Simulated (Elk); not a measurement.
# TiAu: equation of state with PBEsol

The system is TiAu.

```
Au Ti
1.0
     2.98648    0.00000    0.00000
    -1.49324    2.58636    0.00000
     0.00000    0.00000    4.55402
Au Ti
1 1
Direct
  0.33333 0.66667 0.50000
  0.00000 0.00000 0.00000
```

Measurements of this composition are mostly on another form, of space group No. 51.

```json
{
 "Program": "Elk 11.2.3 (patched build)",
 "Task": "equation of state",
 "Functional": "PBEsol",
 "Potentials or basis": "APW+lo converged",
 "rgkmax": "10",
 "k mesh": "10 × 10 × 6",
 "Occupations": "fermi-dirac, width 0.05 eV",
 "Spin": "no spin polarisation",
 "Muffin-tin radii": "Au 2.65, Ti 2.27 bohr",
 "gmaxvr": "20",
 "lmaxapw": "10",
 "lmaxo": "10",
 "nrmtscf": "1.5",
 "nxlo": "2",
 "lorbcnd": "yes",
 "nempty": "8",
 "epspot": "1e-06",
 "epsengy": "1e-05",
 "maxscl": "120",
 "tforce": "yes"
}
```

* Equilibrium volume: 16.64 Å³/atom
* Bulk modulus at fixed shape and positions: 150 GPa
* Pressure derivative of the bulk modulus: 5.0

Energy against volume, from the lowest point:
```csv
volume (Å³/atom),energy (meV/atom)
16.533,0.00
16.884,1.38
17.236,9.13
17.588,22.52
17.940,40.87
18.291,63.61
18.643,90.17
```

All runs of the series together: 41 min on 2 threads of Arm Neoverse V1, on a shared host.

Caveat: the cell was scaled at fixed shape and fractional positions, which overstates the stiffness of a crystal with free parameters, most of all of layers and chains. The run has no spin-orbit coupling, so splittings on Au are missing.
